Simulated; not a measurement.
# MgCd2: what symmetry allows forces and stress to be

```xyz
6
Lattice="5.5973 -1.6233 -0.0830 5.5973 1.6233 -0.0830 -1.6441 0.0000 7.1210" Properties=species:S:1:pos:R:3 pbc="T T T"
Mg    3.9289    0.0000    1.8907
Mg   -0.1789    0.0000    4.3873
Cd    0.1121    0.0000   -0.0678
Cd    6.8494    0.0000    2.3257
Cd    2.4107    0.0000    4.6464
Cd    6.4744    0.0000    6.6344
```

Computed with an electronic-structure code, DFT PBE, scalar-relativistic, plane waves, PAW.

Settings: cutoff 420 eV, Γ-centred mesh 12×12×6 on the computed 6-atom cell, Gaussian smearing of 0.10 eV; no spin polarisation.

This distorted cell has space group Cm, with 2 operations.

Task: Without a calculation: in which directions can each atom feel a force?

Result: A force must be left unchanged by every operation that keeps its atom in place, so it lies in the space that those operations leave fixed. Atoms that the group maps onto each other feel forces of one size.
```json
{"atom": "Mg1", "site symmetry": "m", "operations at the site": "2", "equivalent to atom": "1", "allowed force (Cartesian)": "in the plane normal to (0.00, 1.00, 0.00)"}
{"atom": "Mg2", "site symmetry": "m", "operations at the site": "2", "equivalent to atom": "2", "allowed force (Cartesian)": "in the plane normal to (0.00, 1.00, 0.00)"}
{"atom": "Cd3", "site symmetry": "m", "operations at the site": "2", "equivalent to atom": "3", "allowed force (Cartesian)": "in the plane normal to (0.00, 1.00, 0.00)"}
{"atom": "Cd4", "site symmetry": "m", "operations at the site": "2", "equivalent to atom": "4", "allowed force (Cartesian)": "in the plane normal to (0.00, 1.00, 0.00)"}
{"atom": "Cd5", "site symmetry": "m", "operations at the site": "2", "equivalent to atom": "5", "allowed force (Cartesian)": "in the plane normal to (0.00, 1.00, 0.00)"}
{"atom": "Cd6", "site symmetry": "m", "operations at the site": "2", "equivalent to atom": "6", "allowed force (Cartesian)": "in the plane normal to (0.00, 1.00, 0.00)"}
```

That leaves 12 independent force components of 18, tied by 2 conditions that the forces sum to zero, so 10 remain. A relaxation in this cell that keeps the symmetry moves the atoms in these directions alone.

Task: And the stress tensor?

Result: It must be invariant under the point group, which leaves 4 independent components: yz, xy vanish.

Task: Do the computed values obey this?

Result: Yes. Forces (eV/Å):
```
Mg1 -0.166  0.000 -0.027
Mg2 -1.531  0.000 -0.142
Cd3 -0.634  0.000  0.064
Cd4  0.178  0.000 -0.411
Cd5  1.644  0.000  0.220
Cd6  0.510  0.000  0.296
```

Stress (GPa, compression positive, xx yy zz yz xz xy): 4.49 2.14 2.22 0.00 0.34 0.00. The program imposes the same operations on density, forces and stress, so this confirms the analysis and is no independent test of the calculation.

Run time: the PBE single point behind this (6 atoms in its input) took 73 s on one thread (processor not recorded). The program was a development build.
